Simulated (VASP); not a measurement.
Runs of VASP 6.6.1 on LiTaO3. It takes space group R3c (No. 161, trigonal). Conventional cell: a = 5.140 Å, b = 5.140 Å, c = 13.772 Å, α = 90.00°, β = 90.00°, γ = 120.00°. Around Li (site symmetry 3) lie 6 O at 2.03 to 2.28 Å. Ta (site symmetry 3) is surrounded by 6 O at 1.92 to 2.06 Å. O (site symmetry 1) is surrounded by 2 Ta at 1.92 to 2.06 Å and 1 Li at 2.03 Å. 

```tsv
potentials or basis	k mesh	cutoff (eV)	smearing	gap on the mesh (eV)	pressure (GPa)	largest force (eV/Å)
VASP PAW PBE potentials, release 64 (Li_sv, Ta_pv, O)	6 × 6 × 6	700	gaussian 0.02 eV	3.71	0.0	0.01
VASP PAW PBE potentials, release 64 (Li_sv, Ta_pv, O)	6 × 6 × 6	520	gaussian 0.5 eV	3.71	-	-
VASP PAW PBE potentials, release 64 (Li_sv, Ta_pv, O_h)	6 × 6 × 6	900	gaussian 0.02 eV	3.71	-0.3	(a)
VASP PAW PBE potentials, release 64 (Li_sv, Ta_pv, O)	9 × 9 × 9	520	gaussian 0.02 eV	3.71	-	-
```

Alike in all rows: task single point; level PBEsol; no spin polarisation; cell as given.

Q: Fill in the values left out.

A: (a) 0.03.

Caveats: the PAW data sets were made with another functional, which shifts forces and pressure a little; spin-orbit coupling is left out, which moves the levels of the heavy elements; the cutoff is under 1.25 times the usual one of these potentials, so pressure, stress and relaxed cells hold a basis-set (Pulay) error (some runs); an odd mesh through Γ misses points on the zone boundary, where band edges often lie (some runs).

A k mesh can miss the band edges, and the runs leave out spin-orbit coupling on Ta.

Timing: 4 timed runs behind this (PBEsol single point; inputs of 10 atoms) needed 3.7 to 11 min of wall time each, on one MPI rank of Intel Xeon 6975P-C (Granite Rapids). Launch command: `mpirun -np 1 vasp_std > vasp.out`. The hosts were shared, so the times are rough.
